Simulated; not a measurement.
**CuPt under changes of volume**

One of the cells (13.644 Å³/atom); the others are scaled copies at fixed shape and fractional positions:

```
Pt Cu
1.0
     1.36230    0.78652    4.24445
    -1.36230    0.78652    4.24445
     0.00000   -1.57305    4.24445
Pt Cu
1 1
Direct
  0.50000 0.50000 0.50000
  0.00000 0.00000 0.00000
```

The cell comes from a database or a generator and needn't be the stable form of this composition.

* Program: an electronic-structure code
* Functional: HSE06
* Potentials or basis: built-in PAW
* Cutoff: 420 eV (not typed: the program's choice for these potentials)
* k mesh: 8 × 8 × 8
* Occupations: fermi-dirac, width 0.05 eV
* Spin: no spin polarisation

| volume (Å³/atom) | energy over the lowest point (meV/atom) | pressure (GPa) |
| --- | --- | --- |
| 12.825 | 43.76 | 16.7 |
| 13.098 | 20.31 | 11.0 |
| 13.371 | 6.10 | 5.9 |
| 13.644 | 0.00 | 1.4 |
| 13.916 | 1.14 | -2.6 |
| 14.189 | 8.57 | -6.0 |
| 14.462 | ? | ? |

Task: What does the run at 14.462 Å³/atom give?

Result: Energy over the lowest point 21.51 meV/atom; pressure -9.0 GPa.

Worked out: A Birch-Murnaghan fit of order 3 (a polynomial in V^(-2/3)) to the other rows has its minimum at 13.73 Å³/atom with B0 = V·E''(V) = 204 GPa and B' = 5.3 at fixed shape and positions, which overstates the stiffness. It gives 21.63 meV/atom at 14.462 Å³/atom, against the run's 21.51, and -dE/dV = -9.2 GPa, against -9.0.

Energies are extrapolated to zero smearing.

Caveats: the PAW data sets come from PBE, with cores solved anew for the run's functional, which leaves a small shift of forces and pressure; the thresholds are loose for stress.

Cost: 7 timed runs behind this (HSE06 single point; inputs of 2 atoms) took 34 to 58 s of wall time each (median 52 s), on one NVIDIA H100 GPU, with 2 threads of AMD EPYC 7R13 (Zen 3). The hosts were shared, and the program was a development build.
